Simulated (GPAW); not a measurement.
# TiMo (Cmmm) in GPAW: equation of state

Aim: energy against volume of TiMo in PBEsol, for its equilibrium volume and stiffness.

Program: GPAW 26.7.0. These are calculated values, not measurements. Logs are shortened: lines on timing, memory, paths and dates and some standing lists are left out, and cuts for length are marked. The log counts tension as positive stress, the text compression.

### Step 1. The crystal as given

It takes space group Cmmm (No. 65, orthorhombic). Conventional cell: a = 3.187 Å, b = 4.721 Å, c = 4.251 Å, α = 90.00°, β = 90.00°, γ = 90.00°. Around Mo (site symmetry mmm) lie 4 Ti at 2.66 Å and 4 Mo at 2.85 Å. Around Ti (site symmetry mmm) lie 4 Mo at 2.66 Å and 4 Ti at 2.85 Å.

The cell comes from a database or a generator and needn't be the stable form of this composition.

### Step 2. Equation of state, PBEsol

Contents of run.py:

```python
from ase import Atoms
from ase.eos import EquationOfState
from ase.io import Trajectory
from ase.units import GPa
from gpaw import GPAW, PW, setup_paths

setup_paths.insert(0, '.')

atoms = Atoms(['Mo', 'Ti'],
              cell=[[1.593572, -2.3604228448, 0.0],
                    [1.593572, 2.3604228448, 0.0],
                    [0.0, 0.0, 4.2507215034]],
              scaled_positions=[[0.0, 0.0, 0.0],
                                [0.5, 0.5, 0.5]],
              pbc=True)

traj = Trajectory('eos.traj', 'w')
volumes, energies = [], []
for x in [0.94, 0.96, 0.98, 1.0, 1.02, 1.04, 1.06]:
    a = atoms.copy()
    a.set_cell(atoms.cell * x**(1 / 3), scale_atoms=True)
    calc = GPAW(mode=PW(600),
                xc='PBEsol',
                kpts={'size': (10, 10, 6), 'gamma': True},
                occupations={'name': 'fermi-dirac', 'width': 0.05},
                nbands=26,
                convergence={'density': 1e-05, 'energy': 1e-05},
                maxiter=150,
                txt=f'eos-{x:.2f}.txt')
    a.calc = calc
    energies.append(a.get_potential_energy(force_consistent=True))
    volumes.append(a.get_volume())
    p = -a.get_stress()[:3].mean() / GPa
    calc.write(f'eos-{x:.2f}.gpw')
    traj.write(a)
    print(f'{x:.2f} {volumes[-1]:10.4f} A^3 {energies[-1]:14.6f} eV {p:9.3f} GPa', flush=True)

v0, e0, B = EquationOfState(volumes, energies, eos='birchmurnaghan').fit()
print(f'V0 = {v0:.4f} A^3, E0 = {e0:.6f} eV, B0 = {B / GPa:.2f} GPa')
```

Potentials or basis: PAW data sets generated in the run's folder for this functional, pw.

Started as:

```
$ gpaw-setup -f PBEsol Mo Ti
$ OMP_NUM_THREADS=1 python run.py
```

What it wrote:

```text
__  _  _
 | _ |_)|_||  |
 |__||  | ||/\| - 26.7.0

Input parameters:
  mode=PW(ecut=600.0),
  convergence={'density': 1e-05, 'energy': 1e-05},
  kpts=MonkhorstPack(size=(10, 10, 6), gamma=True),
  maxiter=150,
  nbands=26,
  occupations=Occupations(name='fermi-dirac', width=0.05),
  xc=XC(name='PBEsol')

Diagonalizing LCAO Hamiltonian
Converting LCAO to pw mode

           Ti

       Mo

Atoms  # Å, Bohr magnetons
|   | symbol |        x |        y |        z |    initial magnetic moments |
|---|--------|----------|----------|----------|-----------------------------|
| 0 |     Mo | 0.000000 | 0.000000 | 0.000000 | ( 0.0000,  0.0000,  0.0000) |
| 1 |     Ti | 1.561041 | 0.000000 | 2.081974 | ( 0.0000,  0.0000,  0.0000) |

Unit cell  # Å
| periodic |        x |         y |        z |  lengths |     angles |
|----------|----------|-----------|----------|----------|------------|
|      yes | 1.561041 | -2.312237 | 0.000000 | 2.789855 |  90.000000 |
|      yes | 1.561041 |  2.312237 | 0.000000 | 2.789855 |  90.000000 |
|      yes | 0.000000 |  0.000000 | 4.163948 | 4.163948 | 111.951743 |

Number of symmetries: 8
Symmetry operations  # r_c * U_cc + t_c -> r_c
|   | kind |            matrix            |
|---|------|------------------------------|
| 0 |  E   |  1, 0, 0,  0, 1, 0,  0, 0, 1 |
| 1 |  σ   |  1, 0, 0,  0, 1, 0,  0, 0,-1 |
| 2 |  σ   |  0, 1, 0,  1, 0, 0,  0, 0, 1 |
| 3 |  C2  |  0, 1, 0,  1, 0, 0,  0, 0,-1 |
| 4 |  σ   |  0,-1, 0, -1, 0, 0,  0, 0, 1 |
| 5 |  C2  |  0,-1, 0, -1, 0, 0,  0, 0,-1 |
| 6 |  C2  | -1, 0, 0,  0,-1, 0,  0, 0, 1 |
| 7 |  i   | -1, 0, 0,  0,-1, 0,  0, 0,-1 |

BZ-sampling:
  Number of BZ points: 600
  Number of IBZ points: 124

  Monkhorst-Pack size: [10, 10, 6]
  Monkhorst-Pack shift: [0.05, 0.05, 0.08333333333333333]

K-points  # in reciprocal-cell coordinates
|     |                                coordinates |     weight |
|-----|--------------------------------------------|------------|
|   0 | (  0.00000000,   0.00000000,   0.00000000) | 0.00166667 |
|   1 | (  0.00000000,   0.00000000,   0.16666667) | 0.00333333 |
|   2 | (  0.00000000,   0.00000000,   0.33333333) | 0.00333333 |
|   3 | (  0.00000000,   0.00000000,   0.50000000) | 0.00166667 |
|   4 | (  0.10000000,  -0.10000000,   0.00000000) | 0.00333333 |
|   5 | (  0.10000000,  -0.10000000,   0.16666667) | 0.00666667 |
|   6 | (  0.10000000,  -0.10000000,   0.33333333) | 0.00666667 |
|   7 | (  0.10000000,  -0.10000000,   0.50000000) | 0.00333333 |
|   8 | (  0.10000000,   0.00000000,   0.00000000) | 0.00666667 |
|   9 | (  0.10000000,   0.00000000,   0.16666667) | 0.01333333 |
| ... |                                            |            |
| 123 | (  0.50000000,   0.50000000,   0.50000000) | 0.00166667 |

Plane wave coefficients: 1031
Cutoff: 600.0 eV

Spin-components: 1 (collinear spins)
Bands:           26
Projectors:      12
Spin-degeneracy: 2
Datatype:        complex128

Parallelization:
  kpt:    1
  domain: 1
  band:   1

Density:
  Valence electrons: 26.0
  Components: 1
  Grid points: [16 16 24]
  Charge: 0.0  # |e|

Potential:
  Grid points: [16 16 24]

species:
  Mo:
    name:    Molybdenum
    Z:       42.0
    valence: 14
    core:    28
    charge:  0.0  # [|e|]
    compensation charges:
      type: gauss
      rc: 0.38  # [Å]
      lmax: 2
    cutoffs:
      filter: 2.16  # [Å]
      core: 1.42  # [Å]
    projectors
    | kind |    occ | energy [eV] | rcut [Å] |
    |------|--------|-------------|----------|
    |   4s |  2.000 |     -64.262 |    1.238 |
    |   5s |  1.000 |      -4.116 |    1.238 |
    |   4p |  6.000 |     -38.461 |    1.296 |
    |   5p |  0.000 |      -1.012 |    1.296 |
    |   4d |  5.000 |      -3.770 |    1.296 |
    |    d |        |      23.442 |    1.296 |

    Using partial waves for Mo as LCAO basis

  Ti:
    name:    Titanium
    Z:       22.0
    valence: 12
    core:    10
    charge:  0.0  # [|e|]
    compensation charges:
      type: gauss
      rc: 0.38  # [Å]
      lmax: 2
    cutoffs:
      filter: 2.23  # [Å]
      core: 1.02  # [Å]
    projectors
    | kind |    occ | energy [eV] | rcut [Å] |
    |------|--------|-------------|----------|
    |   3s |  2.000 |     -62.441 |    1.270 |
    |   4s |  2.000 |      -4.477 |    1.270 |
    |   3p |  6.000 |     -38.776 |    1.058 |
    |   4p |  0.000 |      -1.449 |    1.058 |
    |   3d |  2.000 |      -4.275 |    1.058 |
    |    d |        |      22.937 |    1.058 |

    Using partial waves for Ti as LCAO basis

Reference energy: -133272.458882  # eV

eigensolver:
  PPCG
  Converge bands: occupied
  niter=2

density mixing:
  MSR1-Mixer
  Pratt-step length: 0.05
  Maximum mixing coefficient: 0.75
  Old densities: 10
  SVD Regularization: 0.005
  Good broyden scale: 1.0
  Trust region scale: 1.0
  Backstep threshold: 4.0
  History deletion threshold: 6.0
  Fourier metric: weight=20.0, sigma=0.015

occupation numbers:
  Fermi-Dirac:
    width: 0.0500  # eV

poisson solver:
  ecut: 4800.0  # eV

xc functional:
  name: PBEsol with 2 nearest neighbor stencil

convergence criteria:
- Maximum integral of absolute [dens]ity change: 1e-05 electrons / valence electron
- Maximum [total energy] change in last 3 cyles: 1e-05 eV / valence electron
- Maximum integral of absolute [eigenst]ate change: 4e-08 eV^2 / valence electron
maximum number of iterations: 150

SCF iterations
|iter     | |      energy | eigst |  dens |
|---------|-|-------------|-------|-------|
|iter:   1| |  -21.232930 | +0.30 |       |
|iter:   2| |  -20.465053 | -1.83 | -0.99 |
|iter:   3| |  -19.694475 | -1.85 | -1.13 |
|iter:   4| |  -19.424744 | -1.77 | -1.38 |
|iter:   5| |  -19.425695 | -3.85 | -1.95 |
|iter:   6| |  -19.428745 | -3.69 | -2.19 |
|iter:   7| |  -19.428779 | -5.16 | -3.04 |
|iter:   8| |  -19.428798c| -6.37 | -3.63 |
|iter:   9| |  -19.428799c| -7.54c| -4.20 |
|iter:  10| |  -19.428799c| -8.47c| -4.73 |
|iter:  11| |  -19.428799c| -9.15c| -5.61c|

Converged in 11 steps
Energy contributions relative to reference atoms: (reference = -133272.458882)

Energy contributions:
  Kinetic:          -2.946143
  Coulomb:          -0.144669
  Zero:             -0.264591
  External:          0.000000
  Xc:              -16.065379
  Entropy:          -0.016034
  Spinorbit:         0.000000
  ----------------------------
  Free energy:     -19.436816
  Extrapolated:    -19.428799

dipole moment: (-11.669996, -0.000000, -15.564375)  # |e|*Ang

Fermi level: 11.585
Eigenvalues  # (at kpt = [0.000, 0.000, 0.000])
| band index |      eig [eV] | occ [0-2] |
|------------|---------------|-----------|
|          0 |       -48.636 |     2.000 |
|        ... |               |           |
|          5 |       -20.500 |     2.000 |
|          6 |       -20.498 |     2.000 |
|          7 |       -20.427 |     2.000 |
|          8 |         5.171 |     2.000 |
|          9 |         7.534 |     2.000 |
|         10 |         9.701 |     2.000 |
[... 8 lines left out ...]
|         19 |        17.486 |     0.000 |
|         20 |        24.289 |     0.000 |
|        ... |               |           |
|         25 |        34.637 |     0.000 |

No gap
No difference between direct/indirect transitions

Stress tensor  # eV/Ang^3
|         x |         y |         z |
|-----------|-----------|-----------|
| -0.029013 |  0.000000 |  0.000000 |
|  0.000000 | -0.018922 |  0.000000 |
|  0.000000 |  0.000000 | -0.037679 |

# Writing to eos-0.94.gpw (mode='')
```

It took 5.8 min on 1 thread of Intel Xeon Platinum 8488C (Sapphire Rapids), shared host; peak memory 0.36 GiB.

What came out:

| Property | Result |
| --- | --- |
| Equilibrium volume | 15.43 Å³/atom |
| Bulk modulus at fixed shape and positions | 187 GPa |
| Pressure derivative of the bulk modulus | 3.8 |

Energy against volume, from the lowest point:
```csv
volume (Å³/atom),energy (meV/atom)
15.030,6.01
15.350,0.00
15.669,1.90
15.989,10.98
16.309,26.56
16.629,47.99
16.948,74.82
```

Caveat: the cell was scaled at fixed shape and fractional positions, which overstates the stiffness of a crystal with free parameters, most of all of layers and chains.
